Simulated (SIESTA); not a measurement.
NbRh:

```
Rh Nb
1.0
     2.84200    0.00000    0.00000
     0.00000    2.84200    0.00000
     0.00000    0.00000    3.80900
Rh Nb
1 1
Direct
  0.50000 0.50000 0.50000
  0.00000 0.00000 0.00000
```

| Quantity | Value |
| --- | --- |
| Program | SIESTA 5.4.2 |
| Task | single point |
| Functional | PBE |
| Potentials or basis | PseudoDojo 0.4 standard (PBE files) |
| Basis | DZP (energy shift 0.003 Ry; two zetas on semicore shells) |
| Grid cutoff | 800 Ry |
| Energy shift | 0.003 Ry |
| k mesh | 9 × 9 × 7 |
| Occupations | fermi-dirac, width 0.05 eV |
| Spin | no spin polarisation |

On this cell: pressure 10.3 GPa; largest force under 0.003 eV/Å; band gap on the k mesh none (metal or under the smearing width).

The same run follows on a disturbed copy (atoms moved at random, drawn with an rms of 0.05 Å):

```xyz
2
Lattice="2.8420 0.0000 0.0000 0.0000 2.8420 0.0000 0.0000 0.0000 3.8090" Properties=species:S:1:pos:R:3 pbc="T T T"
Rh    1.4152    1.4039    1.9048
Nb   -0.0032    0.0407   -0.0658
```

Problem. What changes?

Solution. The energy (extrapolated to zero smearing) moves by +16.9 meV/atom; pressure 11.0 GPa; largest force 0.824 eV/Å; band gap on the k mesh none (metal or under the smearing width).

Forces on the atoms (eV/Å):
```
Rh   0.016  0.330 -0.754
Nb  -0.015 -0.331  0.755
```

Stress tensor (GPa, compression positive):
```
 9.97  0.00 -0.02
 0.00  9.80 -0.68
-0.02 -0.68 13.14
```

Caveats: the basis of atomic orbitals isn't converged, which shifts pressures, moduli and gaps.

Timing: two timed runs behind this (PBE single point; inputs of 2 atoms) took 1.9 min of wall time each, on one thread of Arm Neoverse V1. Launch command: `siesta NbRh.fdf > NbRh.out 2>&1`. The hosts were shared with other jobs.
